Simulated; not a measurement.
Space group Amm2 (No. 38). a = 4.135 Å, b = 5.894 Å, c = 6.022 Å, α = 90.00°, β = 90.00°, γ = 90.00°
| atom | site | symmetry | x | y | z |
| --- | --- | --- | --- | --- | --- |
| Zr | 2b | mm2 | 0.5000 | 0.5000 | 0.0073 |
| Pb | 2a | mm2 | 0.0000 | 0.5000 | 0.4481 |
| O | 4e | m.. | 0.5000 | 0.7657 | 0.7963 |
| O | 2a | mm2 | 0.0000 | 0.5000 | 0.0590 |

Equation of state of this ZrPbO₃ structure (not necessarily the ground state), with shape and atoms relaxed at each volume where symmetry leaves them free. Method: DFT r2SCAN, scalar-relativistic, plane waves, PAW.

Cutoff 500 eV; k points 6×6×6 on the computed 5-atom cell (Γ-centred); Gaussian smearing, width 0.02 eV; no spin polarisation.

```tsv
V (Å³/atom)	E − E(largest V) (meV/atom)	P (GPa)	gap on mesh (eV)
13.796	5.97	9.59	3.09
14.236	-13.03	4.38	3.11
14.677	-18.87	0.00	3.12
15.117	-13.79	-3.57	3.13
15.557	0.00	-6.34	3.14
```

Q: Fit a third-order Birch–Murnaghan equation to E(V).

A: V0 = 14.68 Å³/atom, B0 = 131 GPa, B0' = 5.8.

Spin-orbit coupling is left out, which matters for the bands of heavy elements.

The gaps are read on the mesh, which can miss the band edges, so they can be too wide.

Cost: 5 runs of about 13 core-minutes in all, on Arm Neoverse V1 (shared hosts).